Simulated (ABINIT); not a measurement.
ScB2:

```xyz
3
Lattice="3.1500 0.0000 0.0000 -1.5750 2.7280 0.0000 0.0000 0.0000 3.5200" Properties=species:S:1:pos:R:3 pbc="T T T"
Sc    0.0000    0.0000    0.0000
B     1.5750    0.9093    1.7600
B     0.0000    1.8187    1.7600
```

```yaml
Program: ABINIT 10.8.3 (patched build)
Task: relaxation of cell and atoms
Functional: LDA
Potentials_or_basis: PseudoDojo NC SR LDA v0.4.1 standard
Cutoff: 1061 eV
k_mesh: 8 × 8 × 6
Occupations: fermi-dirac, width 0.05 eV
Spin: no spin polarisation
```

At the start: pressure -9.8 GPa; volume 10.08 Å³/atom.

Q: How do energy, volume and symmetry change on relaxing?

A: Over 7 steps the energy falls by 16.1 meV/atom and the volume is 9.58 Å³/atom (-5.0 %); space group P6/mmm (No. 191, to 0.05 Å).

The path:
```csv
step,energy change (eV),largest force (eV/Å),pressure (GPa),volume (Å³)
1,0.0000,0.0000,-9.83,30.25
2,-0.0400,0.0000,-4.22,29.35
3,-0.0481,0.0000,0.21,28.71
4,-0.0482,0.0000,0.00,28.74
5,-0.0482,0.0000,-0.06,28.75
6,-0.0482,0.0000,-0.02,28.74
7,-0.0482,0.0000,0.00,28.74
```

Final structure:
```cif
data_structure
_symmetry_space_group_name_H-M 'P 1'
_symmetry_Int_Tables_number 1
_cell_length_a 3.0976
_cell_length_b 3.0976
_cell_length_c 3.4583
_cell_angle_alpha 90.000
_cell_angle_beta 90.000
_cell_angle_gamma 120.000
_cell_volume 28.74
loop_
_atom_site_label
_atom_site_type_symbol
_atom_site_fract_x
_atom_site_fract_y
_atom_site_fract_z
_atom_site_occupancy
Sc1 Sc 0.00000 0.00000 0.00000 1
B1 B 0.66667 0.33333 0.50000 1
B2 B 0.33333 0.66667 0.50000 1
```

Run time: the LDA cell relaxation behind this (3 atoms in its input) took 3.3 min of wall time on one thread of Intel Xeon 6975P-C (Granite Rapids). Command: `abinit run.abi > log 2>&1`. The host was shared with other jobs, which can slow a run.
